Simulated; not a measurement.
Run on SiOs: DFT, PBE, all-electron LAPW, scalar-relativistic.

The cell is Materials Project entry mp-10015, used as a structure alone.

Command: `dft run input.yaml --threads 1 --pin off --max-ram 2048MiB --backend cpu --events-out ev --progress --plain --runs-dir out` It took 7.5 s on 1 thread of Intel(R) Xeon(R) 6975P-C (Granite Rapids), with other jobs on the host, peak memory 0.38 GiB.

```yaml
crystal:
  lattice:
    - [2.937789, 0.0, 0.0]
    - [0.0, 2.937789, 0.0]
    - [0.0, 0.0, 2.937789]
  atoms:
    - { symbol: Si, position: [0.5, 0.5, 0.5] }
    - { symbol: Os, position: [0.0, 0.0, 0.0] }
kpoints:
  mp_grid: { grid: [10, 10, 10] }
scf:
  occupations: { method: fermi_dirac, width: 0.05 }
hamiltonian:
  xc: pbe
  pseudopotentials: { kind: all_electron, lapw: { basis_error: 0.001 } }
output:
  forces: true
  stress: true
  eigenvalues: true
  populations: true
```

Output:

```
Si: projections on atomic orbitals take those of the free atom 1s2 2s2 2p6 3s2 3p2, of charge +0.00 (hamiltonian.pseudopotentials.projection_atoms)
Os: projections on atomic orbitals take those of the free atom 1s2 2s2 2p6 3s2 3p6 3d10 4s2 4p6 4d10 4f14 5s2 5p6 5d6 6s2, of charge +0.00 (hamiltonian.pseudopotentials.projection_atoms)
LAPW: plane waves up to 8.147 Å⁻¹, error target 1.0e-3 eV per atom; small_component_spin mean_spin; Si in spheres of 1.122 Å, 12 of its electrons in bands, Dirac shells []; Os in spheres of 1.422 Å, 40 of its electrons in bands, Dirac shells [] (how accurate: hamiltonian.pseudopotentials.lapw.basis_error, Limitations)
Engine: dft
Pseudopotentials: kind: all_electron
Pseudopotential: Si, LAPW, valence charge 12, lapw/all_electron/scalar/gaussian/Si, Koelling and Harmon's equation, gaussian nucleus
Pseudopotential: Os, LAPW, valence charge 40, lapw/all_electron/scalar/gaussian/Os, Koelling and Harmon's equation, gaussian nucleus
Functional definition: PBE
  parameter kappa = 0.804
  parameter beta = 0.06672455060314922
  exchange = pbe_x(kappa = kappa, mu = beta*pi^2/3)
  correlation = pbe_c(beta = beta)
Crystal: 2 atoms, lattice volume = 25.355 Å³
Basis set: ecut = 252.8556394387137 eV, 251 PW (Γ), exchange–correlation at level 2
Bands: 32, of which v1, the nominal top of the filled ones, is band 26 counted from 1 (25 counted from 0)
Symmetry: 48 space group operations
Space group: Pm-3m (ITA 221), of the structure as read, at distance tolerance 2.9e-5 Å
k-points: 56 of 1000
Non-local potential: Si, projectors of the file, none
Non-local potential: Os, projectors of the file, none
Initial density: superposition of atomic densities (chi_scale 0.1, normalization cell, long waves kept (reshape's long-wave potential 0.00 eV rms))
Initial wavefunctions: plane waves of lowest kinetic energy (no species holds an atomic orbital)
Functional: x = pbe(κ = 0.804, μ = 0.2195149727645171), c = pbe(β = 0.06672455060314922)
iter 1 solved again at ethr=1.75e-4 eV; its pass at ethr=1.00e-1 eV (dr2=9.12e-2 eV) is discarded
SCF iter   1: F=—  HF=-477318.945863 eV  |F-HF|=—  |Δ(HF+E_count)|=         —  Δρ=2.29e-2  dr2=9.12e-2  ethr=1.75e-4  ⟨swp⟩=3.0  Hψ=11753  notcnv=0
preconditioner: auto → Kerker (q_TF=auto, 3.075 Å⁻¹)  [metal: Δε(μ)=0.074 eV  Ē_g=11.570 eV  σ=0.050 eV  W_gap=0.35  n_scr=18 (ndim 8)  ℏωp=25.5 eV  f_vac=0.000  D(μ)=0.40/eV (n_scr^D=0)]
SCF iter   2: F=—  HF=-477318.878083 eV  |F-HF|=—  |Δ(HF+E_count)|=   6.78e-2  Δρ=1.86e-2  dr2=1.15e-1  ethr=1.75e-4  ⟨swp⟩=2.0  Hψ=5407  notcnv=0
SCF iter   3: F=—  HF=-477318.845178 eV  |F-HF|=—  |Δ(HF+E_count)|=   3.29e-2  Δρ=8.17e-3  dr2=1.36e-2  ethr=1.75e-4  ⟨swp⟩=2.0  Hψ=5375  notcnv=0
SCF iter   4: F=—  HF=-477318.836322 eV  |F-HF|=—  |Δ(HF+E_count)|=   8.86e-3  Δρ=4.31e-3  dr2=6.57e-3  ethr=2.62e-5  ⟨swp⟩=2.0  Hψ=5100  notcnv=0
iter 5 solved again at ethr=5.23e-7 eV; its pass at ethr=1.26e-5 eV (dr2=2.72e-4 eV) is discarded
SCF iter   5: F=—  HF=-477318.836043 eV  |F-HF|=—  |Δ(HF+E_count)|=         —  Δρ=8.31e-4  dr2=2.71e-4  ethr=5.23e-7  ⟨swp⟩=2.0  Hψ=8737  notcnv=0
the basis was enlarged: its passes take 441.9 KiB over the memory plan, 1 of 1 planned eigensolver slots
SCF iter   6: F=—  HF=-477318.835973 eV  |F-HF|=—  |Δ(HF+E_count)|=   7.04e-5  Δρ=4.18e-4  dr2=5.59e-5  ethr=5.22e-7  ⟨swp⟩=2.0  Hψ=5098  notcnv=0
SCF iter   7: F=—  HF=-477318.835951 eV  |F-HF|=—  |Δ(HF+E_count)|=   2.16e-5  Δρ=2.16e-4  dr2=1.33e-5  ethr=1.07e-7  ⟨swp⟩=2.0  Hψ=5098  notcnv=0
SCF iter   8: F=—  HF=-477318.835950 eV  |F-HF|=—  |Δ(HF+E_count)|=   1.58e-6  Δρ=6.40e-5  dr2=8.34e-7  ethr=2.56e-8  ⟨swp⟩=2.0  Hψ=5098  notcnv=0
SCF iter   9: F=-477318.835950 eV  HF=-477318.835950 eV  |F-HF|=1.40e-9  |Δ(HF+E_count)|=   8.29e-8  Δρ=1.68e-5  dr2=5.60e-8  ethr=1.60e-9  ⟨swp⟩=2.0  Hψ=5098  notcnv=0
SCF 1 converged in 9 iterations: F = -477318.835950 eV  dr2 = 5.60e-8
SCF converged after 9 iterations
Free energy (F): -477318.835950 eV
Harris-Foulkes:  -477318.835950 eV  (|F-HF|=1.40e-9)
Internal energy: -477318.832444 eV  (E = F + TS)
E sigma→0 (E₀):  -477318.834197 eV
Entropy (-TS):   -0.003506 eV (-1.753 meV/atom)
Fermi energy:    25.252185 eV
--- Per-component energies (eV) ---
  E_band       = -3323.142372
  E_kinetic    = 537228.580767
  E_xc         = -9831.035267
  E_electrostatic = -1004716.377944  (all electrons and nuclei)
  E_smearing   = -0.003506  (= −TS)
  E_closure    = 0.000000  (closes the sum)
  E_atoms      = -477301.768185  (free atoms, spherical and without spin; not in F)
  Σ components = -477318.835950   (vs F -477318.835950, Δ=0.00e0)
  Basis errors (estimates in eV, not in F): energy 2.9e-4 per atom: plane waves 2.5e-4 (1.3e-4 summed), levels above the bands 2.5e-78, relativity 4.1e-8, radial functions 4.3e-5, core shells 1.9e-7; eigenvalues (radial functions only) 2.2e-6; not estimated: angular momenta, meshes, grids; target (lapw.basis_error) 1.0e-3; muffin-tin radii Si 1.122 Å, Os 1.422 Å
--- Forces (eV/Å), atoms counted from 1 ---
  atom   1  Si     0.00000000    -0.00000000    -0.00000000
  atom   2  Os    -0.00000000    -0.00000000     0.00000000
  max |Σ_I F_I| component: 2.63e-31 eV/Å
--- Stress (GPa, compression-positive) ---
        6.238678      -0.000000       0.000000
       -0.000000       6.238678      -0.000000
        0.000000      -0.000000       6.238678
  P = ⅓ Tr σ = 6.2387 GPa (62.387 kbar)
--- Band table (eV; the first three rows and the last of 56) ---
  k-point 0: bands = ["-241.7267", "-241.7267", "-241.6719", "-241.6719", "-241.6719", "-109.4535", "-65.5034", "-65.5034", "-65.5034", "-60.7212", "-21.2772", "-21.2772", "-21.2772", "-21.2488", "-21.2488", "-21.2488", "-21.2096", "-20.1126", "-20.1126", "-20.1126", "11.3419", "19.8595", "19.8595", "24.9089", "24.9089", "24.9089", "27.6560", "27.6560", "27.6560", "34.8854", "35.3818", "35.3818"]
  k-point 1: bands = ["-241.7267", "-241.7267", "-241.6719", "-241.6719", "-241.6719", "-109.4535", "-65.5036", "-65.5034", "-65.5034", "-60.7201", "-21.2776", "-21.2771", "-21.2771", "-21.2489", "-21.2487", "-21.2487", "-21.2096", "-20.1395", "-20.1103", "-20.1103", "11.5516", "19.8763", "19.9461", "24.3579", "24.3579", "24.9486", "26.9880", "28.3387", "28.3387", "34.7106", "35.1718", "36.3155"]
  k-point 2: bands = ["-241.7267", "-241.7267", "-241.6719", "-241.6719", "-241.6719", "-109.4535", "-65.5040", "-65.5033", "-65.5033", "-60.7171", "-21.2789", "-21.2769", "-21.2769", "-21.2491", "-21.2483", "-21.2483", "-21.2097", "-20.2094", "-20.1042", "-20.1042", "12.1631", "19.6905", "20.1864", "23.4226", "23.4226", "25.0549", "26.0422", "29.6828", "29.6828", "33.2912", "35.3489", "38.8442"]
  k-point 55: bands = ["-241.7267", "-241.7267", "-241.6719", "-241.6719", "-241.6719", "-109.4532", "-65.5047", "-65.5047", "-65.5047", "-60.6874", "-21.2814", "-21.2814", "-21.2814", "-21.2463", "-21.2463", "-21.2463", "-21.2113", "-20.3206", "-20.3206", "-20.3206", "17.8720", "17.8720", "17.8720", "21.8865", "27.0939", "27.0939", "27.7113", "27.7113", "27.7113", "33.1353", "33.1353", "33.1353"]
--- Löwdin populations: 2 sites ---
  site symbol       q [e]
     0     Si     13.9093
     1     Os     75.8525
  spilling = 0.002647 (of n_electrons = 90.000000)
```

populations.tsv:

```
# site	symbol	l	j	q
# orbitals = lowdin
# n_electrons = 90.000000
# spilling = 0.002647
# projection_atom_Si: 1s2 2s2 2p6 3s2 3p2
# projection_atom_Os: 1s2 2s2 2p6 3s2 3p6 3d10 4s2 4p6 4d10 4f14 5s2 5p6 5d6 6s2
0	Si	0_1S	-	1.999884
0	Si	0_2S	-	1.990139
0	Si	0_3S	-	1.182680
0	Si	1_2P	-	5.996972
0	Si	1_3P	-	2.739625
1	Os	0_1S	-	1.999999
1	Os	0_2S	-	1.999973
1	Os	0_3S	-	1.999659
1	Os	0_4S	-	1.996609
1	Os	0_5S	-	1.953345
1	Os	0_6S	-	0.635474
1	Os	1_2P	-	6.000000
1	Os	1_3P	-	5.999998
1	Os	1_4P	-	5.999891
1	Os	1_5P	-	5.988745
1	Os	2_3D	-	10.000000
1	Os	2_4D	-	9.999950
1	Os	2_5D	-	7.279011
1	Os	3_4F	-	13.999812
```

Next run (one bond, the shortest of the undistorted cell, set to 2.799 Å), as changes to the input before:

```diff
   atoms:
-    - { symbol: Si, position: [0.5, 0.5, 0.5] }
-    - { symbol: Os, position: [0.0, 0.0, 0.0] }
+    - { symbol: Si, position: [0.525, 0.525, 0.525] }
+    - { symbol: Os, position: [-0.025, -0.025, -0.025] }
 kpoints:
```

Results part of the output:

```
SCF 1 converged in 8 iterations: F = -477318.621164 eV  dr2 = 5.59e-8
SCF converged after 8 iterations
Free energy (F): -477318.621164 eV
Harris-Foulkes:  -477318.621164 eV  (|F-HF|=7.54e-8)
Internal energy: -477318.618863 eV  (E = F + TS)
E sigma→0 (E₀):  -477318.620014 eV
Entropy (-TS):   -0.002301 eV (-1.150 meV/atom)
Fermi energy:    25.301415 eV
--- Per-component energies (eV) ---
  E_band       = -5963.877526
  E_kinetic    = 537231.774909
  E_xc         = -9831.556190
  E_electrostatic = -1004718.837583  (all electrons and nuclei)
  E_smearing   = -0.002301  (= −TS)
  E_closure    = 0.000000  (closes the sum)
  E_atoms      = -477301.768185  (free atoms, spherical and without spin; not in F)
  Σ components = -477318.621164   (vs F -477318.621164, Δ=0.00e0)
  Basis errors (estimates in eV, not in F): energy 3.7e-4 per atom: plane waves 3.3e-4 (1.8e-4 summed), levels above the bands 2.1e-77, relativity 4.9e-8, radial functions 4.1e-5, core shells 6.3e-8; eigenvalues (radial functions only) 7.2e-7; not estimated: angular momenta, meshes, grids; target (lapw.basis_error) 1.0e-3; muffin-tin radii Si 1.017 Å, Os 1.273 Å
--- Forces (eV/Å), atoms counted from 1 ---
  atom   1  Si    -1.13953127    -1.13953127    -1.13953127
  atom   2  Os     1.13954723     1.13954723     1.13954723
  max |Σ_I F_I| component: 1.60e-5 eV/Å
--- Stress (GPa, compression-positive) ---
       13.371237       6.951126       6.951126
        6.951126      13.371237       6.951126
        6.951126       6.951126      13.371237
  P = ⅓ Tr σ = 13.3712 GPa (133.712 kbar)
--- Band table (eV; the first three rows and the last of 116) ---
  k-point 0: bands = ["-440.1559", "-440.1386", "-440.1386", "-241.7059", "-241.7059", "-241.6569", "-241.6452", "-241.6452", "-109.4096", "-65.4589", "-65.4556", "-65.4556", "-60.7167", "-21.2592", "-21.2592", "-21.2561", "-21.2345", "-21.2345", "-21.2175", "-21.1880", "-20.1609", "-20.1072", "-20.1072", "11.3448", "19.7176", "19.7176", "24.4786", "24.8777", "24.8777", "27.8815", "27.8815", "28.0571", "34.6006", "35.3603", "35.3603"]
  k-point 1: bands = ["-440.1559", "-440.1386", "-440.1386", "-241.7059", "-241.7059", "-241.6569", "-241.6452", "-241.6452", "-109.4096", "-65.4590", "-65.4557", "-65.4556", "-60.7155", "-21.2595", "-21.2591", "-21.2561", "-21.2345", "-21.2344", "-21.2174", "-21.1880", "-20.1725", "-20.1204", "-20.1049", "11.5541", "19.7406", "19.8034", "24.0811", "24.3580", "24.8697", "27.0602", "28.5285", "28.7651", "34.6626", "34.9496", "36.2137"]
  k-point 2: bands = ["-440.1559", "-440.1386", "-440.1386", "-241.7059", "-241.7059", "-241.6569", "-241.6452", "-241.6452", "-109.4096", "-65.4591", "-65.4560", "-65.4556", "-60.7126", "-21.2605", "-21.2589", "-21.2561", "-21.2344", "-21.2340", "-21.2172", "-21.1882", "-20.2296", "-20.1277", "-20.0988", "12.1634", "19.5829", "20.0413", "23.2706", "23.4451", "24.9468", "26.0514", "29.8282", "30.0165", "33.2255", "35.1524", "38.6083"]
  k-point 115: bands = ["-440.1559", "-440.1386", "-440.1386", "-241.7059", "-241.7059", "-241.6569", "-241.6452", "-241.6452", "-109.4093", "-65.4602", "-65.4570", "-65.4570", "-60.6828", "-21.2638", "-21.2638", "-21.2596", "-21.2319", "-21.2319", "-21.2149", "-21.1899", "-20.3712", "-20.3170", "-20.3170", "17.6747", "17.8739", "17.8739", "22.0446", "27.0412", "27.0412", "27.6222", "27.6416", "27.6416", "33.1968", "33.1968", "33.4123"]
--- Löwdin populations: 2 sites ---
  site symbol       q [e]
     0     Si     13.8933
     1     Os     75.8687
  spilling = 0.002645 (of n_electrons = 90.000000)
```

Next run (one bond, the shortest of the undistorted cell, set to 2.392 Å), as changes to the input before:

```diff
   atoms:
-    - { symbol: Si, position: [0.525, 0.525, 0.525] }
-    - { symbol: Os, position: [-0.025, -0.025, -0.025] }
+    - { symbol: Si, position: [0.485, 0.485, 0.485] }
+    - { symbol: Os, position: [0.015, 0.015, 0.015] }
 kpoints:
```

Results part of the output:

```
SCF 1 converged in 9 iterations: F = -477318.766830 eV  dr2 = 9.62e-9
SCF converged after 9 iterations
Free energy (F): -477318.766830 eV
Harris-Foulkes:  -477318.766830 eV  (|F-HF|=7.33e-9)
Internal energy: -477318.763279 eV  (E = F + TS)
E sigma→0 (E₀):  -477318.765054 eV
Entropy (-TS):   -0.003551 eV (-1.775 meV/atom)
Fermi energy:    25.261891 eV
--- Per-component energies (eV) ---
  E_band       = -3323.062354
  E_kinetic    = 537229.698300
  E_xc         = -9831.221324
  E_electrostatic = -1004717.240256  (all electrons and nuclei)
  E_smearing   = -0.003551  (= −TS)
  E_closure    = 0.000000  (closes the sum)
  E_atoms      = -477301.768185  (free atoms, spherical and without spin; not in F)
  Σ components = -477318.766830   (vs F -477318.766830, Δ=0.00e0)
  Basis errors (estimates in eV, not in F): energy 3.3e-4 per atom: plane waves 2.9e-4 (1.5e-4 summed), levels above the bands 9.2e-78, relativity 4.6e-8, radial functions 4.4e-5, core shells 1.4e-6; eigenvalues (radial functions only) 1.0e-6; not estimated: angular momenta, meshes, grids; target (lapw.basis_error) 1.0e-3; muffin-tin radii Si 1.060 Å, Os 1.332 Å
--- Forces (eV/Å), atoms counted from 1 ---
  atom   1  Si     0.55675381     0.55675381     0.55675381
  atom   2  Os    -0.55675753    -0.55675753    -0.55675753
  max |Σ_I F_I| component: 3.72e-6 eV/Å
--- Stress (GPa, compression-positive) ---
        8.728020       2.432786       2.432786
        2.432786       8.728020       2.432786
        2.432786       2.432786       8.728020
  P = ⅓ Tr σ = 8.7280 GPa (87.280 kbar)
--- Band table (eV; the first three rows and the last of 116) ---
  k-point 0: bands = ["-241.7182", "-241.7182", "-241.6657", "-241.6616", "-241.6616", "-109.4375", "-65.4868", "-65.4861", "-65.4861", "-60.7185", "-21.2698", "-21.2698", "-21.2683", "-21.2429", "-21.2429", "-21.2367", "-21.2012", "-20.1284", "-20.1098", "-20.1098", "11.3425", "19.8089", "19.8089", "24.7435", "24.8978", "24.8978", "27.7396", "27.7396", "27.8098", "34.7787", "35.3736", "35.3736"]
  k-point 1: bands = ["-241.7182", "-241.7182", "-241.6657", "-241.6616", "-241.6616", "-109.4375", "-65.4868", "-65.4861", "-65.4860", "-60.7174", "-21.2701", "-21.2697", "-21.2684", "-21.2429", "-21.2427", "-21.2366", "-21.2013", "-20.1460", "-20.1169", "-20.1075", "11.5521", "19.8279", "19.8953", "24.2595", "24.3588", "24.9174", "27.0055", "28.4086", "28.5035", "34.6927", "35.0913", "36.2739"]
  k-point 2: bands = ["-241.7182", "-241.7182", "-241.6657", "-241.6616", "-241.6616", "-109.4374", "-65.4871", "-65.4863", "-65.4860", "-60.7145", "-21.2712", "-21.2695", "-21.2683", "-21.2429", "-21.2424", "-21.2364", "-21.2014", "-20.2139", "-20.1130", "-20.1014", "12.1628", "19.6521", "20.1348", "23.3700", "23.4318", "25.0167", "26.0399", "29.7365", "29.8069", "33.2659", "35.2756", "38.7504"]
  k-point 115: bands = ["-241.7182", "-241.7182", "-241.6657", "-241.6616", "-241.6616", "-109.4371", "-65.4881", "-65.4874", "-65.4874", "-60.6847", "-21.2742", "-21.2742", "-21.2724", "-21.2403", "-21.2403", "-21.2341", "-21.2030", "-20.3372", "-20.3185", "-20.3185", "17.7971", "17.8731", "17.8731", "21.9462", "27.0766", "27.0766", "27.6715", "27.6857", "27.6857", "33.1576", "33.1576", "33.2818"]
--- Löwdin populations: 2 sites ---
  site symbol       q [e]
     0     Si     13.9037
     1     Os     75.8583
  spilling = 0.002645 (of n_electrons = 90.000000)
```

Next run (one bond, the shortest of the undistorted cell, set to 2.086 Å), as changes to the input before:

```diff
   atoms:
-    - { symbol: Si, position: [0.485, 0.485, 0.485] }
-    - { symbol: Os, position: [0.015, 0.015, 0.015] }
+    - { symbol: Si, position: [0.455, 0.455, 0.455] }
+    - { symbol: Os, position: [0.045, 0.045, 0.045] }
 kpoints:
```

Results part of the output:

```
SCF 1 converged in 9 iterations: F = -477317.863351 eV  dr2 = 1.22e-8
SCF converged after 9 iterations
Free energy (F): -477317.863351 eV
Harris-Foulkes:  -477317.863351 eV  (|F-HF|=9.37e-9)
Internal energy: -477317.862129 eV  (E = F + TS)
E sigma→0 (E₀):  -477317.862740 eV
Entropy (-TS):   -0.001222 eV (-0.611 meV/atom)
Fermi energy:    25.493964 eV
--- Per-component energies (eV) ---
  E_band       = -5964.842590
  E_kinetic    = 537239.915154
  E_xc         = -9832.764092
  E_electrostatic = -1004725.013191  (all electrons and nuclei)
  E_smearing   = -0.001222  (= −TS)
  E_closure    = 0.000000  (closes the sum)
  E_atoms      = -477301.768185  (free atoms, spherical and without spin; not in F)
  Σ components = -477317.863351   (vs F -477317.863351, Δ=0.00e0)
  Basis errors (estimates in eV, not in F): energy 4.4e-4 per atom: plane waves 3.9e-4 (2.2e-4 summed), levels above the bands 8.8e-81, relativity 3.3e-8, radial functions 4.5e-5, core shells 1.1e-6; eigenvalues (radial functions only) 7.2e-7; not estimated: angular momenta, meshes, grids; target (lapw.basis_error) 1.0e-3; muffin-tin radii Si 0.927 Å, Os 1.159 Å
--- Forces (eV/Å), atoms counted from 1 ---
  atom   1  Si     3.49011754     3.49011754     3.49011754
  atom   2  Os    -3.49012281    -3.49012281    -3.49012281
  max |Σ_I F_I| component: 5.27e-6 eV/Å
--- Stress (GPa, compression-positive) ---
       31.945541      24.031375      24.031375
       24.031375      31.945541      24.031375
       24.031375      24.031375      31.945541
  P = ⅓ Tr σ = 31.9455 GPa (319.455 kbar)
--- Band table (eV; the first three rows and the last of 116) ---
  k-point 0: bands = ["-440.1619", "-440.1154", "-440.1154", "-241.6973", "-241.6973", "-241.6562", "-241.6218", "-241.6218", "-109.3158", "-65.3724", "-65.3499", "-65.3499", "-60.7469", "-21.2559", "-21.2559", "-21.2550", "-21.2354", "-21.2354", "-21.1894", "-21.1715", "-20.3214", "-20.1337", "-20.1337", "11.3646", "19.3796", "19.3796", "23.7231", "24.7844", "24.7844", "28.3246", "28.3246", "28.7875", "34.0767", "35.3196", "35.3196"]
  k-point 1: bands = ["-440.1619", "-440.1154", "-440.1154", "-241.6973", "-241.6973", "-241.6562", "-241.6218", "-241.6218", "-109.3158", "-65.3725", "-65.3501", "-65.3499", "-60.7458", "-21.2561", "-21.2558", "-21.2550", "-21.2353", "-21.2353", "-21.1894", "-21.1716", "-20.3302", "-20.1501", "-20.1314", "11.5733", "19.4187", "19.4627", "23.4736", "24.3185", "24.7286", "27.3282", "28.9086", "29.5193", "34.4936", "34.5729", "36.0855"]
  k-point 2: bands = ["-440.1619", "-440.1154", "-440.1154", "-241.6973", "-241.6973", "-241.6562", "-241.6218", "-241.6218", "-109.3158", "-65.3726", "-65.3504", "-65.3499", "-60.7428", "-21.2571", "-21.2557", "-21.2547", "-21.2351", "-21.2351", "-21.1892", "-21.1718", "-20.3645", "-20.1812", "-20.1252", "12.1783", "19.3289", "19.6929", "22.8798", "23.4506", "24.7178", "26.1565", "30.1119", "30.6712", "33.1224", "34.7824", "38.2596"]
  k-point 115: bands = ["-440.1619", "-440.1154", "-440.1154", "-241.6973", "-241.6973", "-241.6562", "-241.6218", "-241.6218", "-109.3154", "-65.3735", "-65.3513", "-65.3513", "-60.7128", "-21.2610", "-21.2610", "-21.2558", "-21.2329", "-21.2329", "-21.1868", "-21.1749", "-20.5366", "-20.3474", "-20.3474", "17.3345", "17.8612", "17.8612", "22.3434", "26.8562", "26.8562", "27.5007", "27.5007", "27.5994", "33.0135", "33.3228", "33.3228"]
--- Löwdin populations: 2 sites ---
  site symbol       q [e]
     0     Si     13.8566
     1     Os     75.9036
  spilling = 0.002664 (of n_electrons = 90.000000)
```

Spin–orbit coupling is left out, which matters for the heavy atoms.
